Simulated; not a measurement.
NaTiO2: equation of state with PBE

The system is NaTiO2.

```
CELL_PARAMETERS angstrom
1.50659 0.86983 5.39905
-1.50659 0.86983 5.39905
0.00000 -1.73966 5.39905
ATOMIC_POSITIONS crystal
Ti 0.50000 0.50000 0.50000
Na 0.00000 0.00000 0.00000
O 0.23620 0.23620 0.23620
O 0.76380 0.76380 0.76380
```

The cell comes from a database or a generator and needn't be the stable form of this composition.

| Property | Result |
| --- | --- |
| Program | unnamed code |
| Task | equation of state |
| Functional | PBE |
| Potentials or basis | built-in PAW |
| Cutoff | 420 eV |
| Density cutoff | 1680 eV |
| k mesh | 10 × 10 × 10 |
| Occupations | fermi-dirac, width 0.05 eV |
| Spin | no spin polarisation |

- Equilibrium volume: 10.74 Å³/atom
- Bulk modulus at fixed shape and positions: 156 GPa
- Pressure derivative of the bulk modulus: 4.3

Energy against volume, from the lowest point:
```tsv
volume (Å³/atom)	energy (meV/atom)
9.976	29.83
10.188	14.81
10.401	5.20
10.613	0.40
10.825	0.00
11.038	3.52
11.250	10.56
```

All runs of the series together: 36 s on 2 threads of Arm Neoverse N1, on a shared host.

Caveat: the cell was scaled at fixed shape and fractional positions, which overstates the stiffness of a crystal with free parameters, most of all of layers and chains.
